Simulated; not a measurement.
**FeAs2 (Pnnm) under strain**

FeAs2 (Pnnm) from a database of computed structures, relaxed with r2SCAN. The symmetry is Pnnm (No. 58, orthorhombic); a = 5.250 Å, b = 5.967 Å, c = 2.872 Å in the conventional setting, 15.00 Å³ an atom. Around Fe lie 6 As at 2.36 Å; around As lie 3 Fe at 2.36 Å and 1 As at 2.49 Å.

The axes x, y and z are those of this cell:
```
CELL_PARAMETERS angstrom
5.25013 0.00000 0.00000
0.00000 5.96657 0.00000
0.00000 0.00000 2.87228
ATOMIC_POSITIONS crystal
Fe 0.00000 0.00000 0.00000
Fe 0.50000 0.50000 0.50000
As 0.17867 0.36303 0.00000
As 0.82133 0.63697 0.00000
As 0.67867 0.13697 0.50000
As 0.32133 0.86303 0.50000
```

Unstrained: The r2SCAN gap is indirect, 0.512 eV (k = (0, 0.495, 0.182) to Γ–Z (0.56 of the way from Γ)), below the direct gap of 0.694 eV at Γ–T (0.50 of the way from Γ). With HSE06 the valence top lies at R and the conduction bottom at Γ–Z (0.56 of the way from Γ), 1.325 eV higher; the smallest vertical gap, at Γ–T (0.50 of the way from Γ), is 1.693 eV. Meshes: r2SCAN 6×4×8, HSE06 4×4×6. Strains are changes of length per length, and xy shears are angles. After each strain the atoms were relaxed again with r2SCAN in this cell and within any symmetry left, so distortions that break it or need a larger cell weren't tested; points keep the names that they have in the unstrained zone. Spin-unpolarised throughout; all numbers are computed.

Changes of the least gap in eV (an overlap counts as a negative gap):
```
                                                       strain  volume change (%)  space group  r2SCAN   HSE06  energy rise, r2SCAN (meV/atom)
                                     uniaxial +4.98 % along x               +5.0         Pnnm  -0.089  -0.134                            36.1
epitaxial +4.01 % in the xy plane, free normal strain -1.71 %               +6.3         Pnnm  +0.024  +0.038                            51.7
                 xy shear, engineering strain (angle) -1.35 %                0.0         P2/m  -0.026  -0.014                             1.4
```

Uniaxial +4.98 % along x, other directions held. HSE06: the gap goes from 1.325 to 1.191 eV (-0.134 eV). Stress change with r2SCAN, compression positive: xx -14.81, yy -2.63, zz -4.04 GPa.

Epitaxial +4.01 % in the xy plane, free normal strain -1.71 %. HSE06: the gap goes from 1.325 to 1.363 eV (+0.038 eV); the edges go from R → Γ–Z (0.56) to R → Γ–Z (0.57). Stress change with r2SCAN, compression positive: xx -12.19, yy -13.13, zz -0.01 GPa.

Xy shear, engineering strain (angle) -1.35 %. HSE06: the gap goes from 1.325 to 1.311 eV (-0.014 eV). Stress change with r2SCAN, compression positive: xx +0.04, yy +0.05, zz +0.02, xy +2.21 GPa.

The runs are scalar-relativistic, without spin-orbit coupling.

Where an edge lies off the special points, it is a point of the mesh or the k point where a search put PBE's edge or least direct gap, reused for the other functionals, whose own edges may lie a little apart.

Coordinates of k points refer to the reciprocal vectors of the primitive cell of the runs.

The meshes of the hybrids are coarse, so their gaps aren't converged to the digits shown.

Wall-clock times with 6 atoms in the input: r2SCAN single point (4 runs), 15 to 18 s each; HSE06 single point (4 runs), 3.3 to 3.6 min each. They ran on 4 threads of Arm Neoverse V1. Launch command: `dft run input.yaml --threads 4 --pin off --max-ram 4608MiB --backend cpu --events-out ev --progress --plain --runs-dir out`. Each time covers all that its run computed. The hosts were shared with other jobs. The program was a development build.
